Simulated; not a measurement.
**LiTaO3: the band gap up the ladder of functionals**

One table from this session's results is given with a row withheld; the runs are named, their logs left out.

Code: an electronic-structure code. PAW datasets, plane waves. Computed at 0 K without zero-point motion; spin polarisation is off.

## The structure to begin with

The cell was relaxed beforehand with r2SCAN.

The symmetry is R3c (No. 161, trigonal); conventional cell a = 5.137 Å, c = 13.800 Å, 10.51 Å³ an atom. Around Li lie 6 O at 2.04–2.28 Å; around Ta lie 6 O at 1.91–2.07 Å; around O lie 2 Ta at 1.91–2.07 Å and 2 Li at 2.04–2.28 Å.

The structure in full:

```cif
data_structure
_symmetry_space_group_name_H-M 'P 1'
_symmetry_Int_Tables_number 1
_cell_length_a 5.4732
_cell_length_b 5.4732
_cell_length_c 5.4732
_cell_angle_alpha 55.971
_cell_angle_beta 55.971
_cell_angle_gamma 55.971
_cell_volume 105.11
loop_
_atom_site_label
_atom_site_type_symbol
_atom_site_fract_x
_atom_site_fract_y
_atom_site_fract_z
_atom_site_occupancy
Li1 Li 0.71724 0.71724 0.71724 1
Li2 Li 0.21724 0.21724 0.21724 1
Ta1 Ta 0.00029 0.00029 0.00029 1
Ta2 Ta 0.50029 0.50029 0.50029 1
O1 O 0.77509 0.38428 0.13490 1
O2 O 0.88428 0.27509 0.63490 1
O3 O 0.63490 0.88428 0.27509 1
O4 O 0.27509 0.63490 0.88428 1
O5 O 0.38428 0.13490 0.77509 1
O6 O 0.13490 0.77509 0.38428 1
```

The first run:

File input.yaml:

```yaml
crystal:
  lattice:
    - [2.5682691204, 1.482790868, 4.6000760148]
    - [-2.5682691204, 1.482790868, 4.6000760148]
    - [0.0, -2.9655817361, 4.6000760147]
  atoms:
    - { symbol: Li, position: [0.7172446484, 0.7172446484, 0.7172446484] }
    - { symbol: Li, position: [0.2172446484, 0.2172446484, 0.2172446484] }
    - { symbol: Ta, position: [0.0002904644, 0.0002904644, 0.0002904644] }
    - { symbol: Ta, position: [0.5002904644, 0.5002904644, 0.5002904644] }
    - { symbol: O, position: [0.7750860837, 0.3842751127, 0.1349047007] }
    - { symbol: O, position: [0.8842751127, 0.2750860837, 0.6349047007] }
    - { symbol: O, position: [0.6349047007, 0.8842751127, 0.2750860837] }
    - { symbol: O, position: [0.2750860837, 0.6349047007, 0.8842751127] }
    - { symbol: O, position: [0.3842751127, 0.1349047007, 0.7750860837] }
    - { symbol: O, position: [0.1349047007, 0.7750860837, 0.3842751127] }
kpoints:
  mp_grid: { grid: [6, 6, 6] }
  band_path:
    path:
      - [[0.0, 0.0, 0.0], [-0.5, -0.5, -0.5], [-0.5, -0.2359356047379, -0.7640643952621]]
      - [[-0.2359356047379, 0.2359356047379, -0.5], [-2.692407793887e-17, -6.226357439958e-17, -0.5], [0.0, 0.0, 0.0], [2.797997488411e-17, 0.3679678023689, -0.3679678023689]]
      - [[-0.3679678023689, -8.772269270318e-17, -0.6320321976311], [-0.5, -5.393561707958e-17, -0.5], [0.0, 0.0, 0.0]]
    npoints: 10
hamiltonian:
  xc: pbe
scf:
  occupations: { method: fermi_dirac, width: 0.02 }
  n_extra_bands: 6
output:
  forces: true
  stress: true
  eigenvalues: true
```

The run is started by

```
dft run input.yaml --threads 4 --pin off --max-ram 6451MiB --backend cpu --events-out ev --progress --plain --runs-dir out
```

Steps of the session up to this table: PBE band path; r2SCAN; HSE06; PBE+SOC at the same geometry; Single point with PBE0.

One of the session's tables, all rows but one given; the rest of the session is left out.

```
  level  gap (eV)
    PBE      3.92
 r2SCAN         ?
  HSE06      5.42
PBE+SOC      3.80
   PBE0      6.18
```

Q: Estimate the row for r2SCAN from the others.

As computed: gap (eV): 4.35. In the column «gap (eV)» it lies between PBE (3.92) and HSE06 (5.42).

Meshes: PBE 6×6×6, r2SCAN 6×6×6, HSE06 4×4×4, PBE+SOC 6×6×6, PBE0 4×4×4

PBE+SOC gives the least gap, 3.80 eV, and PBE0 the largest, 6.18 eV. Against HSE06, PBE is short by 1.50 eV, at 72 % of it, and r2SCAN 80 %. PBE0 lies 0.76 eV above HSE06, which differs from it by screening the long-range exchange.

Caveats from the session: Warnings in the runs' records: stress exchange threshold loose, stress scf threshold loose.

Time and hardware: 5 timed runs behind this (inputs of 10 atoms) needed 8.8 s to 1.8 min of wall time each (median 34 s), on 4 threads of Arm Neoverse V1. Among them: PBE band structure, 8.8 s; r2SCAN single point, 10 s; HSE06 single point, 1.8 min; PBE0 single point, 1.8 min. This isn't a like-for-like benchmark. The hosts were shared, and the program was a development build.
